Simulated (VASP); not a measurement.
A run of VASP 6.6.1:

The input INCAR:

```
SYSTEM = RbH
  ALGO = Fast
  EDIFF = 1E-6
  ENCUT = 520
  GGA = PE
  ISIF = 2
  ISMEAR = 0
  LASPH = .True.
  LCHARG = .False.
  LREAL = .False.
  LWAVE = .False.
  NBANDS = 12
  NELM = 80
  PREC = Accurate
  SIGMA = 0.02
```

KPOINTS

```
k-points
0
Gamma
  8 8 8
  0 0 0
```

Contents of POSCAR:

```
RbH
1.0
    0.0000000000      3.0221879147      3.0221879147
    3.0221879147      0.0000000000      3.0221879147
    3.0221879147      3.0221879147      0.0000000000
Rb H
1 1
Direct
    0.0000000000      0.0000000000      0.0000000000
    0.5000000000      0.5000000000      0.5000000000
```

Potentials or basis: VASP PAW PBE potentials, release 64 (Rb_sv, H).

The run is started by

```console
$ cat potpaw_PBE.64/Rb_sv/POTCAR potpaw_PBE.64/H/POTCAR > POTCAR
$ mpirun -np 1 vasp_std > vasp.out
```

Hardware: 1 thread of Intel(R) Xeon(R) 6975P-C (Granite Rapids) (shared host).

Problem. Estimate the wall time of this run.

Solution. Run time: 8.3 s on 1 thread of Intel(R) Xeon(R) 6975P-C (Granite Rapids), on a shared host, peak memory 0.18 GiB. Counts: scf iterations 15, k points 29.
